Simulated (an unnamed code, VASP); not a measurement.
# MnGa15P16 (Mn on the Ga site in GaP) in two plane-wave programs

One calculation is typed for both programs; each brings its own data sets. How far apart do they land? The cell is taken from a series of runs on this material, whose earlier steps may have relaxed, scaled, displaced or heated it; both programs get it as it stands.

Method: plane waves, with VASP 6.6.1 beside it; HSE06, in the unnamed code.

In doubt: a hybrid run on one k-point, which bears on gaps, levels and energies.

### Step 1. Starting point

The cell holds 32 atoms: 15 Ga, 1 Mn and 16 P. Its edges and angles: a = 9.535 Å, b = 9.535 Å, c = 9.535 Å, α = 109.5°, β = 109.5°, γ = 109.5°. It derives from GaP (GaP (F-43m)). Nearest the centre at fractional (0.250, 0.500, 0.250): Mn16 at 0.01 Å, P19 at 2.38 Å, P23 at 2.38 Å, P28 at 2.39 Å, P22 at 2.39 Å, Ga4 at 3.88 Å, Ga7 at 3.88 Å, Ga13 at 3.88 Å. The cell carries charge −1.

### Step 2. The unnamed code: single point, HSE06

The unnamed code runs on its default PAW (the set named soft_2) files.

A single point takes one fixed geometry, so differences don't come from the geometry; what else differs is listed under the comparison.

input.yaml reads:

```yaml
crystal:
  lattice:
    - [-5.50512848, 5.50512848, -5.50512848]
    - [5.50512848, 5.50512848, 5.50512848]
    - [5.50512848, -5.50512848, -5.50512848]
  atoms:
    - { symbol: Ga, position: [0.003277776, -2.3931e-05, 0.003236342] }
    - { symbol: Ga, position: [0.003234137, 0.252320935, 0.751076027] }
    - { symbol: Ga, position: [-0.001651718, 0.49954512, 0.497754027] }
    - { symbol: Ga, position: [-0.00157702, 0.746753232, 0.25040342] }
    - { symbol: Ga, position: [0.250427655, -0.000477888, 0.750352324] }
    - { symbol: Ga, position: [0.250627352, 0.247675097, 0.497796152] }
    - { symbol: Mn, position: [0.250431504, 0.499287084, 0.250161258], spin: 5.0 }
    - { symbol: Ga, position: [0.250726196, 0.746928659, -0.001624855] }
    - { symbol: Ga, position: [0.502373179, -0.001373727, 0.50248121] }
    - { symbol: Ga, position: [0.497646829, 0.24734086, 0.25038041] }
    - { symbol: Ga, position: [0.497633367, 0.49933957, -0.001730483] }
    - { symbol: Ga, position: [0.502725272, 0.751785615, 0.749792783] }
    - { symbol: Ga, position: [0.75052249, -0.000538321, 0.250380766] }
    - { symbol: Ga, position: [0.751432092, 0.252540856, 0.00334855] }
    - { symbol: Ga, position: [0.750472756, 0.499402908, 0.750205701] }
    - { symbol: Ga, position: [0.749867521, 0.751806183, 0.50249644] }
    - { symbol: P, position: [0.001808259, 0.00086123, 0.751791327] }
    - { symbol: P, position: [0.000454653, 0.249507675, 0.499092245] }
    - { symbol: P, position: [0.000476746, 0.499686672, 0.250624463] }
    - { symbol: P, position: [0.000488418, 0.748012934, 0.00030961] }
    - { symbol: P, position: [0.250406487, -0.001674169, 0.500395681] }
    - { symbol: P, position: [0.250442268, 0.249183585, 0.250393373] }
    - { symbol: P, position: [0.250481618, 0.49955384, 9.6632e-05] }
    - { symbol: P, position: [0.250538278, 0.749596899, 0.749107262] }
    - { symbol: P, position: [0.500628402, -0.001723222, 0.25054449] }
    - { symbol: P, position: [0.499220794, 0.249416253, 0.000374779] }
    - { symbol: P, position: [0.500670749, 0.499661209, 0.749232865] }
    - { symbol: P, position: [0.50057082, 0.749524215, 0.500480779] }
    - { symbol: P, position: [0.751874812, 0.000914736, 0.001760637] }
    - { symbol: P, position: [0.751675916, 0.250688165, 0.751608903] }
    - { symbol: P, position: [0.749111714, 0.49956398, 0.500321478] }
    - { symbol: P, position: [0.749174545, 0.749476268, 0.250333823] }
  host:
    repeats: [1, 1, 1]
    atoms:
      - { symbol: Ga, position: [0.0, 0.0, 0.0] }
      - { symbol: Ga, position: [0.0, 0.25, 0.75] }
      # ... 30 more atoms of the perfect host
total_charge: -1
basis:
  ecutwfc: 420
  xc_grid: 2
hamiltonian:
  xc: hse06
kpoints:
  mp_grid: { grid: [1, 1, 1] }
magnetization:
  spin_polarized: true
  initial_magnetization: 5
  spin_locking: { lock_magnetization: hard }
scf:
  occupations: { method: fermi_dirac, width: 0.01 }
  max_iter: 120
output:
  forces: true
  charged_corrections:
    epsilon: 10.62
    static_epsilon: 12.85
    defect_position: [0.25, 0.5, 0.25]
  eigenvalues: true
checkpoint:
  read: "../relax1.run"
  write: "../point1.run"
  compress: false
  write_wavefunctions: true
  write_every: 100000
```

Launch:

```bash
$ dft run input.yaml --threads 4 --pin off --max-ram 7536MiB --backend cpu --events-out ev --progress --plain --runs-dir out
```

Numbers of over 12 decimals in the logs are rounded to 6 here.

What it wrote:

```text
Warning: checkpoint.read: hamiltonian.xc differs: saved pbe, current hse06; the SCF iterates under this deck's functional from the saved state
exact exchange: scf.exx.singularity resolves to wigner_seitz, which cuts the screened interaction at the faces of the exchange supercell's Wigner-Seitz cell, so that each pair interacts once, at the shortest of its separations (the periodic images that this leaves out come, for a point-like exchange hole, to about 0.018 eV on a filled level). The cut falls within the interaction's reach, and what an exchange supercel [...]
Engine: dft, aarch64-unknown-linux-gnu
Pseudopotentials: kind: paw
Pseudopotential: Ga, paw, valence charge 13, recommended cutoff 420 eV (normal), Ga.paw
Pseudopotential: Mn, paw, valence charge 15, recommended cutoff 420 eV (normal), Mn.paw
Pseudopotential: P, paw, valence charge 5, recommended cutoff 420 eV (normal), P.paw
Functional definition: HSE06
  parameter a = 0.25
  parameter omega = 0.11/bohr
  exchange = pbe_x - a*pbe_x_sr(omega) + a*exact_x_sr(omega)
  correlation = pbe_c
Crystal: 32 atoms, lattice volume = 667.363 Å³
Basis set: ecut = 420 eV, 13067 PW (Γ), exchange–correlation on 128×128×128 points (8 copies of the dense FFT grid, shifted against one another)
Bands: 180, of which v1, the nominal top of the filled ones, is band 146 counted from 1 (145 counted from 0)
Symmetry: 1 space group operations
Space group: P1 (ITA 1), of the structure as read, at distance tolerance 8.7e-5 Å
Magnetic group: BNS 1.1 (UNI 1), of the structure as read, at distance tolerance 8.7e-5 Å
k-points: 1
Non-local potential: Ga, projectors of the file, l = 0: 2, l = 1: 2, l = 2: 3, l = 3: 1
Non-local potential: Mn, projectors of the file, l = 0: 3, l = 1: 2, l = 2: 3, l = 3: 1
Non-local potential: P, projectors of the file, l = 0: 2, l = 1: 2, l = 2: 2
PAW form: soft (Blöchl's): semilocal exchange-correlation on the pseudo side does not see the compensation charge
PAW frozen core: Ga, regenerated for the run's functional, and the local potential with it (the file was generated under x = pbe(κ = 0.804, μ = 0.219515), c = pbe(β = 0.066725))
PAW frozen core: Mn, regenerated for the run's functional, and the local potential with it (the file was generated under x = pbe(κ = 0.804, μ = 0.219515), c = pbe(β = 0.066725))
PAW frozen core: P, regenerated for the run's functional, and the local potential with it (the file was generated under x = pbe(κ = 0.804, μ = 0.219515), c = pbe(β = 0.066725))
PAW one-centre angular grid: Ga, 590 points (default); XC on 64 Gauss nodes
PAW one-centre angular grid: Mn, 590 points (default); XC on 64 Gauss nodes
PAW one-centre angular grid: P, 110 points (default); XC on 64 Gauss nodes
Initial density: read from a saved state, or passed on in memory by an earlier SCF of this step, an earlier step, the calling program or the single point that the run made first
Starting moments: Σ|m| = 5 μB on 1 of 32 sites; this step starts from the density that it was given
Initial wavefunctions: pseudopotential atomic-orbital guess
Functional: x = pbe(κ = 0.804, μ = 0.219515), c = pbe(β = 0.066725), warm-up for x = pbe(κ = 0.804, μ = 0.219515) + 0.25 (exact − pbe) at short range (hse, ω = 0.207870 Å⁻¹), c = pbe(β = 0.066725); HSE06 as pw.x's `hse` composes it (authors' and Libxc's form: `xc: wpbeh`)
iter 1 solved again at ethr=5.95e-5 eV; its pass at ethr=1.00e-1 eV (dr2=1.73e-1 eV) is discarded
SCF iter   1: F=—  HF=-72737.200956 eV  |F-HF|=—  |Δ(HF+E_count)|=         —  Δρ=3.52e-3 (↑1.94e-3 ↓3.52e-3)  dr2=1.68e-1  dr2_m=2.93e-2  M=5.000 μB ∫|m|=5.103 μB  β_m=0.30  ethr=5.95e-5  ⟨swp⟩=20.0  Hψ=3372  notcnv=9  reapply=2
preconditioner: auto → none  [insulator: Δε(μ)=1.128 eV  Ē_g=13.546 eV  σ=0.010 eV  W_gap=1.00  n_scr=140 (ndim 8)  ℏωp=24.2 eV  f_vac=0.008  D(μ)=0.00/eV (n_scr^D=0)]
[...]
this state was not tested for a lower state beside it, because the functional holds exact exchange (a hybrid, or Hartree-Fock), whose exchange loop this test does not read (fock_operator); the stability check (scf.self_checks: high) cannot read this state: a pseudopotential is PAW: the check reads norm-conserving sets alone
hybrid SCF converged: 2 outer / 16 inner (+7 warm-up), last move |dexx| = 2.65e-5 eV, tail = 4.67e-7 eV
Magnetization: 5.0000 μB (148.0000 up, 143.0000 down)
Absolute magnetization: 5.2840 μB (∫|ρ↑−ρ↓|, with the PAW one-centre terms)
Spin contamination: 0.0571 ħ² per cell (⟨S²⟩ above its minimum at these occupations)
Per-site moments (μB) at R_I (Å): [(0.00408811, 0.974859), (0.00408346, 0.974815), (0.00407991, 0.975030), (0.00408407, 0.974785), (0.00158805, 0.981539), (0.00408435, 0.974851), (4.030373, 0.983984), (0.00409376, 0.974949), (0.00408912, 0.974822), (0.00408805, 0.974775), (0.00408663, 0.974808), (0.00409142, 0.974852), (0.00158739, 0.981440), (0.00408026, 0.974771), (0.00158587, 0.981300), (0.00408384, 0.974946), (0. [...]
Free energy (F): -72753.674160 eV
Frozen-core exchange: fock
Harris-Foulkes:  -72753.674160 eV  (|F-HF|=5.82e-11)
Internal energy: -72753.674160 eV  (E = F + TS)
E sigma→0 (E₀):  -72753.674160 eV
Fermi energy:    7.680085 (↑ 7.733037, ↓ 7.446754) eV
--- Per-component energies (eV) ---
  E_band       = -1895.441374
  E_kinetic    = 3158.413440
  E_local      = -36131.643935  (includes V_loc(G=0)·N_el)
  E_nonlocal   = 7188.538009
  E_hartree    = 16603.256277
  E_xc         = -1728.021495
  E_vxc        = -1604.795788  (∫ρ·V_xc dr)
  E_exx        = -919.872585  (= α·E_x^exact, valence–valence)
  E_paw        = -39790.715780  (= ΣΔE_a)
  E_vpaw       = -5872.712039  (= ΣTr[D̂ρ^β])
  E_aug_tail   = -0.001337  (compensation charges beyond the density's cutoff)
  E_ewald      = -21133.903437
  E_core_change = 0.276695  (= ΣΔE_core)
  E_smearing   = -0.000000  (= −TS)
  E_closure    = -0.000011  (closes the sum)
  E_deformation_potential = -13.125082  (in the stress; not in F)
  Σ components = -72753.674160   (vs F -72753.674160, Δ=1.46e-11)
--- Forces (eV/Å), atoms counted from 1 ---
  atom   1  Ga     0.03277695     0.03307589    -0.02336101
  atom   2  Ga     0.02844586     0.02790518    -0.02994436
  atom   3  Ga    -0.03356153     0.03344620     0.03142694
  atom   4  Ga    -0.02919836    -0.03019240    -0.02865927
  atom   5  Ga    -0.00045298     0.00081411    -0.00155613
  atom   6  Ga    -0.03227595     0.02715537     0.03138415
  atom   7  Mn     0.00539522    -0.00090114    -0.00037507
  atom   8  Ga    -0.03033254    -0.03618747    -0.02805115
  atom   9  Ga    -0.03004674    -0.02392481    -0.03049516
  atom  10  Ga     0.02938020    -0.02604434     0.02923596
  atom  11  Ga     0.03136706    -0.02382923     0.03013108
  atom  12  Ga    -0.03289029     0.02411425     0.03016531
  atom  13  Ga     0.00163818     0.00207410     0.00166709
  atom  14  Ga     0.02760304     0.02420861    -0.02750220
  atom  15  Ga     0.00409892    -0.00400733    -0.00375745
  atom  16  Ga     0.02781867    -0.03608374     0.02724160
  atom  17  P      0.01097555     0.00322369    -0.00330248
  atom  18  P     -0.00223320     0.01079440     0.00002502
  atom  19  P      0.28854556    -0.29216627     0.29094955
  atom  20  P     -0.00266542    -0.00041265    -0.01159246
  atom  21  P     -0.01065466    -0.00272814    -0.00460623
  atom  22  P     -0.29264144    -0.29022849    -0.29037495
  atom  23  P     -0.29166778     0.29143754     0.29050546
  atom  24  P     -0.01053484     0.00231357     0.00118461
  atom  25  P     -0.00172518    -0.01194257    -0.00131219
  atom  26  P      0.01124456    -0.00272049     0.00155926
  atom  27  P     -0.00048632     0.00091642     0.01187028
  atom  28  P      0.29272351     0.29391169    -0.29125819
  atom  29  P      0.00235037     0.01156216    -0.00377752
  atom  30  P      0.00435662     0.00482041    -0.01011683
  atom  31  P      0.00186890     0.00024834     0.01027757
  atom  32  P      0.00076260    -0.01065026     0.00245183
  max |Σ_I F_I| component: 3.30e-5 eV/Å
--- Charged-cell corrections in eV (Makov–Payne, q = -1.000 e, ε = 10.620 of the electrons, 12.850 with the ions) ---
  F (periodic)     = -72753.674160  (uncorrected; the corrections below are reported, never added to it)
  E_corr1          = +0.224083  (monopole, q²α_M/2εL)
  F Makov-Payne    = n/a  (the rows are of the electrons' constant alone; dft place-levels tells what screens the charge)
  no potential alignment in this run, which stands beside a crystal: run the host's input off dft write-host-input, and read the two finished runs by dft place-levels (neither reads a slab, a wire or a sheet, whose cell leaves a vacuum)
--- Band table (eV) ---
  k-point 0 ↑: bands = [... 142 lower, 5.6234, 5.6243, 5.6246, 6.6887, 6.6894, 6.6895, 8.7768, 8.7769, ... 30 higher]
  k-point 0 ↓: bands = [... 142 lower, 6.2228, 8.6691, 8.6692, 8.6868, 8.6871, 8.6874, 8.9448, 9.2530, ... 30 higher]
```

Run time: 1.7 min. Hardware: 4 threads of Arm Neoverse V2, shared host; peak memory 1.7 GiB.

(Part 1 of 2 ends here.)

[Lines on the potential files, build, host, timing and source positions are cut from VASP's logs without a mark.]

[Logs are printed without paths, hosts, clocks, repeated set-up lines and the standing remarks that a program may print on its own settings, such as how far it seeks lower states.]

[Hosts, paths, dates, database ids (printed as entryN), source tags and the programs' standing remarks are cut or masked in the printed files.]

[VASP runs that did not converge can be left out without a line of their own.]
